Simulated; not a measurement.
YN:

```
Y N
1.0
     0.00000    2.64799    2.64799
     2.64799    0.00000    2.64799
     2.64799    2.64799    0.00000
Y N
1 1
Direct
  0.00000 0.00000 0.00000
  0.25000 0.25000 0.25000
```

The cell comes from a database or a generator and needn't be the stable form of this composition.

Program: an electronic-structure code. Alike in all runs: task band structure; potentials or basis built-in PAW; cell as given; cutoff (eV) 420; smearing fermi-dirac 0.05 eV.

Q: Order these runs on this cell by their pressure, lowest first.
A. level PBEsol; spin off; k mesh 9 × 9 × 9
B. level RPBE; spin off; k mesh 9 × 9 × 9
C. level LDA; spin SOC, no magnetisation; k mesh 7 × 7 × 7

A: C (-7.1 GPa), A (-4.4 GPa), B (1.3 GPa).

Caveats: the PAW data sets come from PBE, with cores solved anew for the run's functional, which leaves a small shift of forces and pressure.

Runs at the PBE level aren't shown here.

Time and hardware: 3 timed runs behind this (inputs of 2 atoms) took 2.8 to 8.9 s of wall time each, on 2 threads of Arm Neoverse V1. The hosts were shared with other jobs. The program was a development build.
